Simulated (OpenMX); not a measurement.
Write an ASE script for OpenMX 3.8.5 that does the following.

```yaml
Task: single point
Functional: PBE
Dispersion: D3(BJ)
Potentials_or_basis: OpenMX 2013 PBE set, Mo7.0-s3p2d2, Ti7.0-s3p2d2, grid cutoff 400 Ry
k_mesh: 7 × 7 × 5
Occupations: fermi-dirac, width 0.05 eV
Spin: no spin polarisation
Mixing_scheme: rmm-diisk
SCF_threshold: 1e-08 Ha
Solver: band
Max_SCF_cycles: 100
```

The structure of TiMo lies in POSCAR:

```
TiMo
1.0
    1.5935720000     -2.3604228448      0.0000000000
    1.5935720000      2.3604228448      0.0000000000
    0.0000000000      0.0000000000      4.2507215034
Mo Ti
1 1
Direct
    0.0000000000      0.0000000000      0.0000000000
    0.5000000000      0.5000000000      0.5000000000
```

The cell comes from a database or a generator and needn't be the stable form of this composition.

These files were run (other wordings do the same):

run.py

```python
from ase.io import read
from ase.calculators.openmx import OpenMX
from ase.calculators.mixing import SumCalculator
from dftd3.ase import DFTD3

atoms = read('POSCAR')

def calculator():
    omx = OpenMX(
        label='TiMo',
        command='openmx',
        nohup=True,
        xc='GGA-PBE',
        kpts=(7, 7, 5),
        system_currentdirectory='./',
        data_path='./DFT_DATA13',
        level_of_fileout=1,
        definition_of_atomic_species=[['Mo', 'Mo7.0-s3p2d2', 'Mo_PBE13'], ['Ti', 'Ti7.0-s3p2d2', 'Ti_PBE13']],
        atoms_speciesandcoordinates_unit='Ang',
        atoms_speciesandcoordinates=[['1', 'Mo', '0', '0', '0', 7.0, 7.0], ['2', 'Ti', '0', '0', '0', 6.0, 6.0]],
        scf_spinpolarization='off',
        scf_electronictemperature=580.226,
        scf_energycutoff=400.0,
        scf_maxiter=100,
        scf_eigenvaluesolver='band',
        scf_mixing_type='rmm-diisk',
        scf_init_mixing_weight=0.05,
        scf_min_mixing_weight=0.001,
        scf_max_mixing_weight=0.3,
        scf_mixing_history=25,
        scf_mixing_startpulay=8,
        scf_criterion=1e-08,
    )
    return SumCalculator([omx, DFTD3(method='pbe', damping='d3bj')])

atoms.calc = calculator()
print('stress_eV_A3', atoms.get_stress().round(8).tolist())
print('forces_eV_A', atoms.get_forces().round(6).tolist())
print('energy_eV', round(atoms.get_potential_energy(), 6))
print('dispersion_eV', round(atoms.calc.mixer.calcs[1].get_potential_energy(atoms), 6))
```

Potentials or basis: OpenMX 2013 PBE set, Mo7.0-s3p2d2, Ti7.0-s3p2d2, grid cutoff 400 Ry.

Command:

```bash
$ python run.py > run.log
```

Results of the run:

```yaml
Pressure: -5.5 GPa
Band_gap_on_the_k_mesh: none (metal or under the smearing width)
Mulliken_charges: Mo +0.17; Ti -0.17 e
Dispersion_energy_per_atom: -0.673 eV
```

Caveat: Mulliken charges move with the basis; the basis of atomic orbitals isn't converged, which shifts pressures, moduli and gaps; pairwise dispersion overbinds metals, which lowers pressure and volume.

Wall time 80 s on 1 thread of Arm Neoverse V2 (shared host), peak memory 0.68 GiB.
